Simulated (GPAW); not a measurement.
Crystal: SrNbO3.

```
Nb Sr O
1.0
     4.06969    0.00000    0.00000
     0.00000    4.06969    0.00000
     0.00000    0.00000    4.06969
Nb Sr O
1 1 3
Direct
  0.00000 0.00000 0.00000
  0.50000 0.50000 0.50000
  0.50000 0.00000 0.00000
  0.00000 0.00000 0.50000
  0.00000 0.50000 0.00000
```

The cell comes from a database or a generator and needn't be the stable form of this composition.

- Program: GPAW 26.7.0
- Task: relaxation of cell and atoms
- Functional: PBEsol
- Dispersion: D3
- Potentials or basis: PAW data sets generated in the run's folder for this functional
- Cutoff: 800 eV
- Basis: pw
- k mesh: 6 × 6 × 6
- Occupations: fermi-dirac, width 0.05 eV
- Spin: no spin polarisation

At the start: pressure -8.6 GPa; volume 13.48 Å³/atom.

Q: Where does the relaxation end?

A: Over 4 steps the energy falls by 18.4 meV/atom and the volume is 12.81 Å³/atom (-5.0 %); space group Pm-3m (No. 221, to 0.05 Å).

The path:
| step | energy change (eV) | largest force (eV/Å) | pressure (GPa) | volume (Å³) |
| --- | --- | --- | --- | --- |
| 1 | 0.0000 | 0.0000 | -8.56 | 67.40 |
| 2 | -0.0208 | 0.0000 | -7.63 | 66.99 |
| 3 | -0.0915 | 0.0000 | 0.53 | 63.86 |
| 4 | -0.0920 | 0.0000 | -0.03 | 64.05 |

Final structure:
```cif
data_structure
_symmetry_space_group_name_H-M 'P 1'
_symmetry_Int_Tables_number 1
_cell_length_a 4.0011
_cell_length_b 4.0011
_cell_length_c 4.0011
_cell_angle_alpha 90.000
_cell_angle_beta 90.000
_cell_angle_gamma 90.000
_cell_volume 64.05
loop_
_atom_site_label
_atom_site_type_symbol
_atom_site_fract_x
_atom_site_fract_y
_atom_site_fract_z
_atom_site_occupancy
Nb1 Nb 0.00000 0.00000 0.00000 1
Sr1 Sr 0.50000 0.50000 0.50000 1
O1 O 0.50000 0.00000 0.00000 1
O2 O 0.00000 0.00000 0.50000 1
O3 O 0.00000 0.50000 0.00000 1
```

Caveat: the real-space grid changes only in steps as the cell moves; an odd number of electrons without spin polarisation forces a metal; a magnetic or distorted state may lie lower; pairwise dispersion overbinds metals, which lowers pressure and volume.

The PBEsol+D3 cell relaxation behind this (5 atoms in its input) needed 4.4 min on one thread of AMD EPYC 7R43 (Zen 3). The host was shared with other jobs.
